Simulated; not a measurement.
# InCl under changes of volume

One of the cells (29.292 Å³/atom); the others are scaled copies at fixed shape and fractional positions:

```
In Cl
1.0
     2.16344   -6.10764    0.00000
     2.16344    6.10764    0.00000
     0.00000    0.00000    4.43370
In Cl
2 2
Direct
  0.60970 0.39030 0.25000
  0.39030 0.60970 0.75000
  0.15957 0.84043 0.75000
  0.84043 0.15957 0.25000
```

The cell comes from a database or a generator and needn't be the stable form of this composition.

| Property | Result |
| --- | --- |
| Program | unnamed code |
| Functional | PBE |
| Potentials or basis | built-in PAW |
| Cutoff | 420 eV (not typed: the program's choice for these potentials) |
| k mesh | 7 × 7 × 6 |
| Occupations | fermi-dirac, width 0.05 eV |
| Spin | no spin polarisation |

| volume (Å³/atom) | energy over the lowest point (meV/atom) | pressure (GPa) | gap on the mesh (eV) | largest force (eV/Å) |
| --- | --- | --- | --- | --- |
| 27.535 | ? | ? | ? | ? |
| 28.121 | 16.67 | 2.3 | 1.08 | 0.174 |
| 28.706 | 9.48 | 1.7 | 1.17 | 0.146 |
| 29.292 | 4.45 | 1.1 | 1.26 | 0.121 |
| 29.878 | 1.36 | 0.6 | 1.34 | 0.098 |
| 30.464 | 0.00 | 0.2 | 1.42 | 0.101 |
| 31.050 | 0.19 | -0.3 | 1.49 | 0.155 |

**Question.** What does the run at 27.535 Å³/atom give?

**Answer.** Energy over the lowest point 26.27 meV/atom; pressure 3.0 GPa; gap on the mesh 0.99 eV; largest force 0.231 eV/Å.

Worked out: A Birch-Murnaghan fit of order 3 (a polynomial in V^(-2/3)) to the other rows has its minimum at 30.68 Å³/atom with B0 = V·E''(V) = 21 GPa and B' = 4.9 at fixed shape and positions, which overstates the stiffness. It gives 26.31 meV/atom at 27.535 Å³/atom, against the run's 26.27, and -dE/dV = 3.0 GPa, against 3.0. A straight line through the other rows of the gap, of slope 4.15 eV per unit of ln V, extrapolates to 1.00 eV, against the run's 0.99.

Energies are extrapolated to zero smearing.

Caveats: odd divisions of the mesh miss points on the zone boundary, where band edges often lie, so the gap on the mesh can be too wide; spin-orbit coupling is left out, which moves the levels of the heavy elements.

A mesh can miss the band edges.

Cost: 7 timed runs behind this (PBE single point; inputs of 4 atoms) took 5.2 to 8.2 s of wall time each (median 7.2 s), on 2 threads of Intel Xeon Platinum 8259CL (Skylake/Cascade Lake). Launch command: `dft run input.yaml --threads 2 --pin off --max-ram 5120MiB --backend cpu --events-out ev --progress --plain --runs-dir out`. The hosts were shared, so the times are rough. The program was a development build.
